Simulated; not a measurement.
# SnSb: pressure and energy less free atoms against volume scale

Periodic Kohn-Sham DFT of a crystal at fixed atoms, scaled to volume_scale times the given cell; pressure positive in compression, energy less spherical unpolarised free atoms, largest_vzz the field gradient of largest size among the nuclei. The results are calculated, by an electronic-structure code.

The cell before it is scaled or strained (space group R-3m, No. 166):
```
cell vectors (Å)
   2.1534     1.2433     3.5737
  -2.1534     1.2433     3.5737
   0.0000    -2.4865     3.5737
atoms (fractions of the cell vectors)
Sn  0.00000  0.00000  0.00000
Sb  0.50000  0.50000  0.50000
```

Settings of every row: method all-electron LAPW; functional PBE; relativity scalar; k mesh 12x12x12; filling fermi-dirac; smearing width 0.05 eV; basis error target 0.5 meV/atom; nucleus gaussian.

Atom start moment: 0 on all atoms.

Limits: no spin-orbit coupling on heavy atoms.

| row | volume scale | V (Å³/atom) | pressure (GPa) | energy less free atoms (eV/atom) |
| --- | --- | --- | --- | --- |
| 1 | 0.95 | 27.268 | 5.207 | -3.938 |
| 2 | 0.975 | 27.985 | 3.359 | -3.9571 |
| 3 | 1 | 28.704 | ? | ? |
| 4 | 1.025 | 29.421 | 0.373 | -3.9732 |
| 5 | 1.05 | 30.138 | -0.825 | -3.9721 |

Question: what pressure and energy less free atoms should row 3 give?

Worked fit of pressure. Take u = (V_r/V)^(2/3) − 1 with V_r = 28.703 Å³ an atom, which is twice the finite (Eulerian) strain; such expansions in the strain, on which the Birch-Murnaghan equation of state is built, carry the rest volume and the bulk modulus. The shown rows have u = 0.03478, 0.01703, -0.01634, -0.032. Least squares give pressure = 1.758 + 89.504 × u + 276.47 × u² GPa; a straight line predicts inner rows, each left out in turn, worse (root mean square 0.18 against 0.009 GPa). The rows lie off it by 0.002, -0.003, 0.004, -0.002. The pressure vanishes at u = -0.0210, or V = 29.63 Å³ an atom, and there the bulk modulus at fixed shape and fractions is B = −V dP/dV = (2/3)(1 + u) dP/du = 50.8 GPa. Letting shape and atoms relax would as a rule lower it, by much in layered, chain or molecular crystals. The withheld row has u = -2e-05, so the fit gives 1.758 + 89.504 × (-2e-05) + 276.47 × (-2e-05)² = 1.756 GPa.

The calculation gave 1.759 GPa. The fit lies 0.003 GPa (0.05 % of the column's range) below it; its largest miss of a shown row is 0.004 GPa.

Worked fit of energy less free atoms. Take u = (V_r/V)^(2/3) − 1 with V_r = 28.703 Å³ an atom, which is twice the finite (Eulerian) strain; such expansions in the strain, on which the Birch-Murnaghan equation of state is built, carry the rest volume and the bulk modulus. The shown rows have u = 0.03478, 0.01703, -0.01634, -0.032. Least squares give energy less free atoms = −3.96851 + 0.4779 × u + 11.458 × u² eV/atom; a straight line predicts inner rows, each left out in turn, worse (root mean square 0.0074 against 0.00014 eV/atom). The rows lie off it by 0.0000, -0.0001, 0.0001, 0.0000. Its lowest point lies at u = -0.0209, or V = 29.62 Å³ an atom, and the curvature there gives the bulk modulus at fixed shape and fractions, B = (4/9)(1 + u)² E″(u)/V = 52.8 GPa. Letting shape and atoms relax would as a rule lower it, by much in layered, chain or molecular crystals. The withheld row has u = -2e-05, so the fit gives −3.96851 + 0.4779 × (-2e-05) + 11.458 × (-2e-05)² = -3.9685 eV/atom.

The calculation gave -3.9685 eV/atom. The fit meets it to the printed digit.

Run times: 5 timed runs behind this (inputs of 2 atoms) needed 59 to 71 s of wall time each (median 63 s), on one thread (processor not recorded). The program was a development build.
